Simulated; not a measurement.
CaTl: what relativity and spin–orbit coupling change

```xyz
2
Lattice="3.8470 0.0000 0.0000 0.0000 3.8470 0.0000 0.0000 0.0000 3.8470" Properties=species:S:1:pos:R:3 pbc="T T T"
Ca    0.0000    0.0000    0.0000
Tl    1.9235    1.9235    1.9235
```

Atom numbers follow the list: Ca1, Tl2.

The cell is COD entry 9008809, as deposited and not checked against the literature; nothing was relaxed.

One fixed cell is solved with PBE by all-electron LAPW under different relativistic treatments. Pressure is positive in compression.

Sampling and basis: a Γ-centred 10×10×10 k mesh, Fermi–Dirac smearing of 0.03 eV, basis error target 1 meV/atom, no spin polarisation.

```json
{"setting": "scalar-relativistic", "P (GPa)": "1.47"}
{"setting": "non-relativistic", "P (GPa)": "?"}
{"setting": "with spin–orbit coupling", "P (GPa)": "?"}
{"setting": "scalar-relativistic, inner shells corrected to Dirac", "P (GPa)": "1.49"}
```

Task: Fill in "P (GPa)" for the row "with spin–orbit coupling".

Result: 0.90.

Task: Give the missing entry: row "non-relativistic", column "P (GPa)".

Result: 3.99.

Run times: 4 timed runs behind this (inputs of 2 atoms) took 14 s to 2.4 min of wall time each, on one thread (processor not recorded). The program was a development build.
